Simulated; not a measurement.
Method: DFT r2SCAN, scalar-relativistic, plane waves, PAW.

Structure of ZrSeS:

```yaml
crystal:
  lattice:
    - [3.74997, 0.00000, 0.00000]
    - [-1.87498, 3.24757, 0.00000]
    - [0.00000, 0.00000, 6.26645]
  atoms:
    - { symbol: Zr, position: [0.66667, 0.33333, 0.01248] }
    - { symbol: Se, position: [0.33333, 0.66667, 0.75486] }
    - { symbol: S, position: [0.00000, 0.00000, 0.23266] }
```

Cutoff 500 eV; k points 9×9×6 on the computed 3-atom cell (Γ-centred); Gaussian smearing, width 0.02 eV; no spin polarisation.

Levels along Γ–M–K–Γ–A–L–H–A | L–M | H–K, in eV from a zero inside the gap, sorted by energy at each point. Points in fractions of the primitive reciprocal vectors: Γ (0.000 0.000 0.000), M (0.500 0.000 0.000), K (0.333 0.333 0.000), A (0.000 0.000 0.500), L (0.500 0.000 0.500), H (0.333 0.333 0.500).
| point | k (1/Å, with 2π) | band 14 | band 15 | band 16 | band 17 | band 18 | band 19 | band 20 |
| --- | --- | --- | --- | --- | --- | --- | --- | --- |
| Γ | 0.000 | -3.52 | -0.75 | -0.52 | -0.52 | 1.06 | 1.06 | 1.83 |
| - | 0.138 | -3.49 | -0.94 | -0.69 | -0.69 | 1.14 | 1.26 | 1.90 |
| - | 0.276 | -3.42 | -1.75 | -1.02 | -0.69 | 1.14 | 1.65 | 2.08 |
| - | 0.415 | -3.33 | -2.62 | -1.33 | -0.88 | 1.03 | 2.03 | 2.32 |
| - | 0.553 | -3.33 | -3.27 | -1.55 | -1.28 | 0.89 | 2.31 | 2.58 |
| - | 0.691 | -3.44 | -3.25 | -1.78 | -1.66 | 0.76 | 2.49 | 2.82 |
| - | 0.829 | -3.26 | -3.18 | -2.20 | -1.70 | 0.68 | 2.61 | 2.94 |
| M | 0.967 | -3.27 | -3.13 | -2.37 | -1.70 | 0.65 | 2.66 | 2.96 |
| - | 1.047 | -3.20 | -3.10 | -2.35 | -1.81 | 0.74 | 2.64 | 2.94 |
| - | 1.127 | -3.15 | -3.03 | -2.33 | -2.05 | 0.96 | 2.61 | 2.89 |
| - | 1.207 | -3.13 | -2.93 | -2.50 | -2.16 | 1.23 | 2.56 | 2.83 |
| - | 1.286 | -3.20 | -2.87 | -2.73 | -2.15 | 1.47 | 2.50 | 2.79 |
| - | 1.366 | -3.43 | -2.90 | -2.69 | -2.17 | 1.64 | 2.44 | 2.79 |
| - | 1.446 | -3.68 | -2.90 | -2.60 | -2.21 | 1.73 | 2.41 | 2.81 |
| K | 1.526 | -3.79 | -2.89 | -2.56 | -2.25 | 1.75 | 2.41 | 2.82 |
| - | 1.685 | -3.57 | -2.94 | -2.69 | -2.09 | 1.71 | 2.40 | 2.79 |
| - | 1.845 | -3.44 | -3.14 | -2.64 | -1.77 | 1.54 | 2.33 | 2.81 |
| - | 2.005 | -3.60 | -3.11 | -2.30 | -1.36 | 1.40 | 2.12 | 2.87 |
| - | 2.164 | -3.40 | -2.74 | -1.82 | -0.96 | 1.36 | 1.84 | 2.59 |
| - | 2.324 | -3.41 | -1.93 | -1.26 | -0.71 | 1.36 | 1.54 | 2.21 |
| - | 2.483 | -3.48 | -1.03 | -0.75 | -0.68 | 1.21 | 1.26 | 1.93 |
| Γ | 2.643 | -3.52 | -0.75 | -0.52 | -0.52 | 1.06 | 1.06 | 1.83 |
| - | 2.715 | -3.52 | -0.82 | -0.52 | -0.52 | 1.06 | 1.06 | 1.86 |
| - | 2.786 | -3.51 | -1.03 | -0.54 | -0.54 | 1.06 | 1.06 | 1.94 |
| - | 2.858 | -3.51 | -1.33 | -0.56 | -0.56 | 1.06 | 1.06 | 2.02 |
| - | 2.929 | -3.50 | -1.66 | -0.58 | -0.58 | 1.05 | 1.05 | 2.10 |
| - | 3.001 | -3.50 | -1.97 | -0.59 | -0.59 | 1.05 | 1.05 | 2.15 |
| - | 3.073 | -3.50 | -2.20 | -0.61 | -0.61 | 1.05 | 1.05 | 2.18 |
| A | 3.144 | -3.50 | -2.29 | -0.61 | -0.61 | 1.05 | 1.05 | 2.19 |
| - | 3.282 | -3.47 | -2.08 | -0.97 | -0.77 | 1.11 | 1.24 | 2.31 |
| - | 3.421 | -3.40 | -1.89 | -1.55 | -1.08 | 1.11 | 1.65 | 2.56 |
| - | 3.559 | -3.33 | -2.50 | -1.41 | -1.35 | 0.98 | 2.06 | 2.71 |
| - | 3.697 | -3.30 | -2.82 | -1.51 | -1.43 | 0.80 | 2.36 | 2.73 |
| - | 3.835 | -3.31 | -2.79 | -1.57 | -1.55 | 0.65 | 2.54 | 2.80 |
| - | 3.973 | -3.34 | -2.87 | -1.60 | -1.54 | 0.54 | 2.62 | 2.89 |
| L | 4.112 | -3.35 | -2.98 | -1.57 | -1.53 | 0.49 | 2.65 | 2.94 |
| - | 4.191 | -3.33 | -2.97 | -1.64 | -1.59 | 0.57 | 2.65 | 2.92 |
| - | 4.271 | -3.29 | -2.95 | -1.90 | -1.65 | 0.76 | 2.63 | 2.85 |
| - | 4.351 | -3.25 | -2.92 | -2.21 | -1.76 | 1.00 | 2.62 | 2.75 |
| - | 4.431 | -3.27 | -2.89 | -2.46 | -1.93 | 1.25 | 2.54 | 2.65 |
| - | 4.511 | -3.44 | -2.83 | -2.56 | -2.12 | 1.50 | 2.40 | 2.59 |
| - | 4.590 | -3.69 | -2.73 | -2.55 | -2.33 | 1.72 | 2.28 | 2.51 |
| H | 4.670 | -3.86 | -2.64 | -2.53 | -2.46 | 1.80 | 2.25 | 2.46 |
| - | 4.830 | -3.54 | -2.80 | -2.50 | -2.19 | 1.68 | 2.12 | 2.68 |
| - | 4.989 | -3.33 | -2.63 | -2.58 | -1.80 | 1.57 | 1.96 | 2.81 |
| - | 5.149 | -3.28 | -2.65 | -2.28 | -1.47 | 1.49 | 1.82 | 2.88 |
| - | 5.308 | -3.39 | -2.49 | -1.84 | -1.35 | 1.47 | 1.67 | 2.88 |
| - | 5.468 | -3.40 | -1.96 | -1.51 | -1.31 | 1.39 | 1.48 | 2.67 |
| - | 5.628 | -3.46 | -2.03 | -1.06 | -0.83 | 1.18 | 1.24 | 2.35 |
| A | 5.787 | -3.50 | -2.29 | -0.61 | -0.61 | 1.05 | 1.05 | 2.19 |
| L | 5.787 | -3.35 | -2.98 | -1.57 | -1.53 | 0.49 | 2.65 | 2.94 |
| - | 5.859 | -3.35 | -2.98 | -1.60 | -1.54 | 0.50 | 2.65 | 2.95 |
| - | 5.930 | -3.34 | -2.99 | -1.71 | -1.56 | 0.53 | 2.65 | 2.95 |
| - | 6.002 | -3.32 | -3.01 | -1.86 | -1.60 | 0.57 | 2.65 | 2.95 |
| - | 6.074 | -3.30 | -3.03 | -2.04 | -1.63 | 0.60 | 2.65 | 2.96 |
| - | 6.145 | -3.28 | -3.06 | -2.20 | -1.67 | 0.63 | 2.66 | 2.96 |
| - | 6.217 | -3.27 | -3.10 | -2.32 | -1.69 | 0.64 | 2.66 | 2.96 |
| M | 6.288 | -3.27 | -3.13 | -2.37 | -1.70 | 0.65 | 2.66 | 2.96 |
| H | 6.288 | -3.86 | -2.64 | -2.53 | -2.46 | 1.80 | 2.25 | 2.46 |
| - | 6.360 | -3.87 | -2.62 | -2.55 | -2.46 | 1.80 | 2.25 | 2.48 |
| - | 6.432 | -3.92 | -2.59 | -2.56 | -2.48 | 1.79 | 2.27 | 2.52 |
| - | 6.503 | -3.94 | -2.66 | -2.50 | -2.47 | 1.78 | 2.31 | 2.59 |
| - | 6.575 | -3.89 | -2.74 | -2.52 | -2.39 | 1.77 | 2.34 | 2.67 |
| - | 6.647 | -3.85 | -2.81 | -2.54 | -2.31 | 1.76 | 2.38 | 2.74 |
| - | 6.718 | -3.81 | -2.87 | -2.55 | -2.26 | 1.76 | 2.40 | 2.80 |
| K | 6.790 | -3.79 | -2.89 | -2.56 | -2.25 | 1.75 | 2.41 | 2.82 |

The cell holds layers, and where no dispersion correction was added their binding is poorly described.

Cost: the r2SCAN single point behind this (3 atoms in its input) took 1.8 min (wall time) on one thread (processor not recorded). The program was a development build.
